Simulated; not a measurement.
## HCOOH on several surfaces: where does it stick?

Plane-wave DFT, PBE+D3(BJ), scalar-relativistic PAW potentials, cutoff 420 eV, no spin-orbit coupling; no spin polarisation. One HCOOH on the relaxed slab of each surface, relaxed from 2 to 3 starts; the lowest end is kept. E_ads counts from the clean slab and the free molecule, negative is bound, no zero-point or thermal terms.

```tsv
surface	area per molecule (Å²)	slab thickness (Å)
TiO₂ (I4_1/amd)(101), top plane O	39	5.9
MoS₂ (R3m)(001), top plane S	34	3.1
ZrN (Fm-3m)(111), top plane Zr	36	6.6
```

**Question.** Order the surfaces by binding, and say what becomes of the molecule.

**Answer.**
| surface | E_ads (eV) | ends as | lowest atom over the slab (Å) |
| --- | --- | --- | --- |
| ZrN (Fm-3m)(111), top plane Zr | -2.73 | one piece | 1.62 |
| TiO₂ (I4_1/amd)(101), top plane O | -1.17 | one piece | 1.19 |
| MoS₂ (R3m)(001), top plane S | -0.28 | one piece | 2.31 |

**Question.** What does that mean for selective growth or etching at 400 K?

**Answer.** Where it stays in one piece the residence time is τ = 10⁻¹³ s × exp(−E_ads/k_BT): ZrN (Fm-3m)(111), top plane Zr 10^21 s, TiO₂ (I4_1/amd)(101), top plane O 10^2 s, MoS₂ (R3m)(001), top plane S 10^-9 s. Times of over a second mean that it doesn't desorb within a process step: it stays, reacts or is displaced. The spread of 2.45 eV between the strongest and the weakest surface is 71 k_BT, which favours ZrN (Fm-3m)(111), top plane Zr. Selectivity in a process also hangs on barriers, coverage, defects and the groups that really cover the surface; few starts were tried, so lower ends can exist.

Slabs are thin, meshes coarse (errors of a tenth or two of an eV), and their faces ideal or simply closed, not reconstructed as in a reactor.

Cost: about 370 core-minutes for the runs cited, on Intel Xeon 6975P-C (Granite Rapids), Intel Xeon Processor @ 2.50GHz (Skylake/Cascade Lake), Intel Xeon Platinum 8488C (Sapphire Rapids) (shared hosts).